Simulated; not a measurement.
**Charge transition levels of the O interstitial in Li2S, term by term**

Level of theory: DFT PBEsol, scalar-relativistic, plane waves, PAW. Run with 420 eV cutoff, 2×2×2 k-mesh, shifted by half a step, Gaussian smearing of 0.01 eV, collinear spin in charge -1 alone.

Host crystal, relaxed:

```
Li S
1.0
     0.00000    2.82744    2.82744
     2.82744    0.00000    2.82744
     2.82744    2.82744    0.00000
Li S
2 1
Direct
  0.75000 0.75000 0.75000
  0.25000 0.25000 0.25000
  0.00000 0.00000 0.00000
```

The O interstitial was set at (0.500, 0.500, 0.500) of the host cell, in a supercell of 48 sites (723 Å³), relaxed at fixed cell in each charge q. The host's Kohn–Sham gap is 3.20 eV and its static dielectric constant 7.5 (mean). For each charge: the supercell's free energy over the neutral one with q electrons exchanged at the valence band top, F(q) − F(0) + qE_v; the image-charge term; and the term that aligns the potential far from the defect with the host's.

```csv
q,F(q) − F(0) + qE_v (eV),image charge (eV),alignment (eV)
0,0.000,0.000,0.000
-1,0.034,0.311,-0.184
-2,0.669,1.243,-0.485
```

Q: Add the terms and find the levels between neighbouring charges, ε(q/q′) = [A(q′) − A(q)]/(q − q′), with and without the two corrections.

A: A(q): 0.000 eV for 0, 0.161 eV for -1, 1.427 eV for -2.
```tsv
level	corrected (eV over E_v)	uncorrected (eV)
(0/-1)	0.16	0.03
(-1/-2)	1.27	0.64
```

As a check, a point charge in a simple cubic cell of this volume has q²αe²/(2εL) = 0.305 q² eV (e² = 14.40 eV Å, α = 2.837, L = 8.98 Å); the shape of the real cell can change it somewhat. The term grows as q², so it pushes donor levels down and acceptor levels up.

Q: Which of these charges is lowest with the Fermi level at the valence band top, at mid-gap and at the conduction band bottom?

A: The line A(q) + qE_F that lies lowest gives the charge: 0 at E_F = 0.00 eV, -2 at E_F = 1.60 eV, -2 at E_F = 3.20 eV. In charge 0 the cell has partly filled levels, from a carrier spread over the host's bands, a defect level that the small cell broadens into a band, or a degenerate defect level that the symmetric start can't split, so the levels beside it are doubtful. Charges beyond those computed could lie lower near the band edges.

Q: The neutral defect forms at 2.06 eV with atoms taken from and returned to the elements. What are the formation energies at those three Fermi levels, and what share of sites would hold the defect at 1200 K with E_F at mid-gap, if the host still stood at that temperature?

A: E_f = E_f(0) + A(q) + qE_F = 2.06, 0.28, -2.92 eV. With E_f this low the dilute formula fails: the defect would form in large numbers and pin the Fermi level, or these chemical potentials lie outside the host's range of stability. This is the O-rich limit; a poorer supply of O, or a competing compound of it, raises E_f. The small cell and the narrow Kohn–Sham gap leave errors of tenths of an eV or more.

Run times: 7 of the runs behind this needed 2.1 s to 1.8 min of wall time each (median 4.8 s), on 1 to 8 threads of AMD EPYC 9R45 (Zen 5) or Arm Neoverse V2 (where recorded). Of these: PBEsol single point (48 atoms), 4.5 s on 4 threads; PBEsol relaxation (3 runs, 49 atoms), 13 s to 1.8 min each on 4 threads. Launch command of the longest: `dft run input.yaml --threads 4 --pin off --max-ram 6144MiB --backend cpu --events-out ev --progress --plain --runs-dir out`. The times give a sense of scale, and aren't a controlled comparison. Some machines were shared with other jobs. The program was a development build.
